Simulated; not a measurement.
LaS:

```
CELL_PARAMETERS angstrom
0.00000 2.92700 2.92700
2.92700 0.00000 2.92700
2.92700 2.92700 0.00000
ATOMIC_POSITIONS crystal
La 0.00000 0.00000 0.00000
S 0.50000 0.50000 0.50000
```

Base run:

| Item | Value |
| --- | --- |
| Program | unnamed code |
| Functional | PBE |
| Potentials or basis | built-in PAW |
| Cutoff | 420 eV (not typed: the program's choice for these potentials) |
| k mesh | 8 × 8 × 8 |
| Occupations | gaussian, width 0.05 eV |
| Spin | no spin polarisation |

Its results: band gap on the k mesh none (metal or under the smearing width); pressure 1.2 GPa.

Q: The run is repeated on the same cell with these changes: functional from PBE to PBEsol; occupations from gaussian, width 0.05 eV to gaussian, width 0.1 eV. What comes out?

A: Band gap on the k mesh none (metal or under the smearing width); pressure -2.1 GPa.

Caveats: the PAW data sets come from PBE, with cores solved anew for the run's functional, which leaves a small shift of forces and pressure (some runs).

Wall times with 2 atoms in the input: PBE single point, 0.46 s; PBEsol single point, 0.5 s. They ran on 2 threads of Intel Xeon 6975P-C (Granite Rapids). The times give a sense of scale, and aren't a controlled comparison. The hosts were shared with other jobs. The program was a development build.
